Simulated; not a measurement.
# What DFT gives for K₂OsCl₄O₂

```
K Os O Cl
1.0
    -3.54575    3.54575    4.43891
     3.54575   -3.54575    4.43891
     3.54575    3.54575   -4.43891
K Os O Cl
2 1 2 4
Direct
  0.75000 0.25000 0.50000
  0.25000 0.75000 0.50000
  0.00000 0.00000 0.00000
  0.19990 0.19990 0.00000
  0.80010 0.80010 0.00000
  0.24060 0.24060 0.48120
  0.24060 0.75940 0.00000
  0.75940 0.75940 0.51880
  0.75940 0.24060 0.00000
```

Level: r2SCAN, no spin polarisation; 500 eV; 5×5×5 Γ-centred mesh; gaussian occupations (width 0.0187 eV); the program, fixed geometry.

**Forces.** The largest is on O4 (and as large on other atoms): 1.97 eV/Å, components (0.00, 0.00, -1.97). It makes 0° with the line to a nearest neighbour, Os3 at 1.77 Å, pointing towards it.
**Stress.** The pressure is -2.6 GPa (compression positive), so with the atoms held at these fractions the cell would first shrink; the forces are large, so a full relaxation may end otherwise. The principal stresses -5.7, -1.1, -1.1 GPa differ, so its shape would change too.
**Electronic structure.** The gap is 1.79 eV, direct at the points sampled. A semilocal functional usually gives too small a gap.
**Formation energy.** -1.47 eV an atom against the elements' usual phases (free molecules for gases, crystals otherwise, with no correction for O₂ or N₂), so it is bound against them; other compounds may still compete. Relaxing would lower it.

Origin: a database entry at a rescaled volume. Caveats: no spin-orbit coupling, which can shift this gap by tenths of an eV; atoms or cell far from equilibrium.

The run behind this (9 atoms in its input) took 98 s (wall time) on one thread (processor not recorded). The program was a development build.
